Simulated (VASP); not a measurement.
TaC, 2 atoms in the cell. It takes space group Fm-3m (No. 225, cubic). Conventional cell: a = 4.446 Å, b = 4.446 Å, c = 4.446 Å, α = 90.00°, β = 90.00°, γ = 90.00°. Ta (site symmetry m-3m) is surrounded by 6 C at 2.22 Å. Around C (site symmetry m-3m) lie 6 Ta at 2.22 Å. 

| Quantity | Value |
| --- | --- |
| Program | VASP 6.6.1 |
| Task | density of states |
| Functional | PBE |
| Potentials or basis | VASP PAW PBE potentials, release 64 (Ta_pv, C) |
| Cutoff | 520 eV |
| k mesh | 10 × 10 × 10 |
| Occupations | gaussian, width 0.02 eV |
| Spin | no spin polarisation |
| k mesh for the DOS | 15 × 15 × 15 |
| Occupations for the DOS | tetrahedron |
| Further INCAR settings | ALGO = Normal; EDIFF = 1e-06; NBANDS = 14 |

Potentials or basis: VASP PAW PBE potentials, release 64 (Ta_pv, C).

Command:

```sh
$ cat potpaw_PBE.64/Ta_pv/POTCAR potpaw_PBE.64/C/POTCAR > POTCAR
$ cp INCAR.step1 INCAR
$ cp KPOINTS.step1 KPOINTS
$ mpirun -np 1 vasp_std > vasp.out
$ cp INCAR.step2 INCAR
$ cp KPOINTS.step2 KPOINTS
$ mpirun -np 1 vasp_std > vasp.out
```

Hardware: 1 thread of Intel(R) Xeon(R) Platinum 8559C (Emerald Rapids) (shared host).

Problem. Estimate the wall time of this run.

Solution. Run time: 14 s on 1 thread of Intel(R) Xeon(R) Platinum 8559C (Emerald Rapids), on a shared host, peak memory 0.16 GiB. Counts: scf iterations 7, k points 120.
